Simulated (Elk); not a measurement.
**ZrOs with the speed of light scaled**

```
CELL_PARAMETERS angstrom
3.26300 0.00000 0.00000
0.00000 3.26300 0.00000
0.00000 0.00000 3.26300
ATOMIC_POSITIONS crystal
Zr 0.50000 0.50000 0.50000
Os 0.00000 0.00000 0.00000
```

The cell is entry 1523503 of the Crystallography Open Database, unrelaxed.

Level of theory: DFT with PBEsol, scalar-relativistic, in Elk 11.2.3 (with local patches); a Γ-centred 10×10×10 k mesh, Fermi–Dirac smearing of 0.054 eV, R·Kmax = 7.5, lmax = 8, sphere radii Zr 2.44, Os 2.63 bohr, no spin polarisation. all-electron APW+lo with Dirac cores.

Spin–orbit coupling is left out of the bands (the Dirac cores keep it), which matters for the heavy atoms. Elk's basis wasn't converged run by run.

The speed of light is multiplied by the factor in the first column at a fixed cell: 100 is the non-relativistic limit, and factors under 1 make relativity stronger than in nature. Core levels are depths below the Fermi level (valence top where gapped); d and s states are counted within 12 eV under the Fermi level.

```
c/c0  N(EF), interpolated DOS (states/eV/atom)  Os 4s (eV)  Os 4p splitting (eV)  centre of filled d (eV)  filled s in the sphere (e)  sphere electrons − Z, Os
   1                                      0.19           ?                 78.50                        ?                        0.60                    -1.165
1.15                                      0.21       594.9                 55.65                    -2.81                        0.54                    -1.153
   5                                      0.29       523.6                  2.48                    -2.96                        0.42                    -1.098
 100                                      0.30       520.2                  0.01                        ?                        0.41                    -1.094
```

**Question.** What belongs in the row "100", column "centre of filled d (eV)"?

**Answer.** -2.97.

**Question.** What belongs in the row "1", column "Os 4s (eV)"?

**Answer.** 624.6.

**Question.** Give the missing entry: row "1", column "centre of filled d (eV)".

**Answer.** -2.77.

**Question.** One more run gave N(EF), interpolated DOS (states/eV/atom) = 0.26, Os 4s (eV) = 542.4, Os 4p splitting (eV) = 16.27, centre of filled d (eV) = -2.88, filled s in the sphere (e) = 0.45, sphere electrons − Z, Os = -1.116. By which factor was the speed of light scaled?

**Answer.** 2. The s level of the table deepens steadily as c falls, which places it among the rows.

**Question.** How does the Os 4p splitting scale with c?

**Answer.** From c/c0 = 1 to 5 it falls from 78.50 to 2.48 eV, a power of c^-2.15. First-order theory gives c^−2; the excess comes from higher orders in (Z/c)², which pull the p1/2 state in.

Timing: 5 timed runs behind this (inputs of 2 atoms) took 28 to 30 s of wall time each (median 29 s), on one thread of Arm Neoverse V2. Launch command: `OMP_NUM_THREADS=1 elk`. The hosts were shared with other jobs.
